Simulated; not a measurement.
## InCu2: how the free axis answers a strain

InCu2, P6_3/mmc, a = 4.393 Å, c = 5.257 Å. The structure is a COD entry; whether it is the stable form wasn't checked. The program: PBEsol, PAW, 420 eV, Γ-centred 12×12×8 mesh on 6 atoms, Gaussian smearing 0.10 eV; no spin polarisation. Series: biaxial strain in the a-b plane, c and atoms relaxed; x is the strain in per cent. y is the change of c in per cent of 5.257 Å.

```tsv
x (%)	y (%)
-4.5	?
-3.0	1.82
-1.5	0.85
0.0	0.00
1.5	-0.42
3.0	-0.74
4.5	-1.02
```

**Question.** Fit y = c1 x + c2 x² to the other rows, say what c1 measures, and predict the missing y.

**Answer.** Least squares on the rows shown. y = −0.4428 x + 0.05219 x². With no stress along c, c1 = −2C13/C33 = -0.443. With a term in x³ added, the coefficient of x becomes -0.3882, 12 % less, which shows how far this figure hangs on the form. At x = -4.5 the fit asked for gives 3.05 %. The run gave 2.55 %, so the fit is 0.50 % too high, 14 % of the span of the series, against an rms of 0.09 % on the fitted rows. The row lies outside the fitted range. With a term in x³ added, a fit to the same known rows predicts 3.45 %, further off still. The parabola turns at x = 4.2, between the two outer rows, which can neither show nor exclude a turn there.

Wall time of the runs with 6 atoms in the input, where recorded: PBEsol single point, 26 s on one thread of Arm Neoverse V2; PBEsol cell relaxation (6 runs), 1.9 to 3.4 min each on one thread of Arm Neoverse V1. This isn't a like-for-like benchmark. The hosts were shared, and the program was a development build.
